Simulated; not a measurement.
Runs of the program on MgS. The structure is cubic, space group F-43m (No. 216). Conventional cell: a = 5.666 Å, b = 5.666 Å, c = 5.666 Å, α = 90.00°, β = 90.00°, γ = 90.00°. Around S (site symmetry -43m) lie 4 Mg at 2.45 Å. Mg (site symmetry -43m) has 4 S at 2.45 Å as nearest neighbours. The cell comes from a database or a generator and needn't be the stable form of this composition.

| task | level | potentials or basis | cell | cutoff (eV) | smearing | basis error allowed | gap on the mesh (eV) | pressure (GPa) |
| --- | --- | --- | --- | --- | --- | --- | --- | --- |
| single point | LDA | all-electron LAPW, scalar-relativistic | as given | 209 | gaussian 0.05 eV | 0.001 eV/atom | 3.17 | -2.2 |
| single point | r2SCAN+D4 | all-electron LAPW, scalar-relativistic | as given | 208 | fermi-dirac 0.05 eV | 0.001 eV/atom | 4.13 | -0.7 |
| single point | LDA | all-electron LAPW, scalar-relativistic | as given | 209 | gaussian 0.02 eV | 0.001 eV/atom | 3.17 | -2.2 |
| electric field gradients | BLYP+D4 | all-electron PAW datasets made for the crystal | volume scaled by 0.8 | 240 | gaussian 0.01 eV | - | (a) | 18.3 |

Alike in all rows: no spin polarisation; k mesh 8 × 8 × 8.

Q: Estimate the missing entries.

A: (a) 3.85.

Caveats: so large a pressure means that the cell lies far from this level's equilibrium, or that cutoff or potentials fall short (some runs).

A k mesh can miss the band edges.

The runs don't all hold the same shells in valence.

Runs at the PBE level aren't shown here.

Run times: 4 timed runs behind this (inputs of 2 atoms) took 4.9 to 6.3 s of wall time each, on one thread of Intel Xeon at 2.7 GHz. Among them: LDA single point (2 runs), 4.9 to 6.3 s each; r2SCAN+D4 single point, 6.2 s. The times give a sense of scale, and aren't a controlled comparison. The hosts were shared with other jobs. The program was a development build.
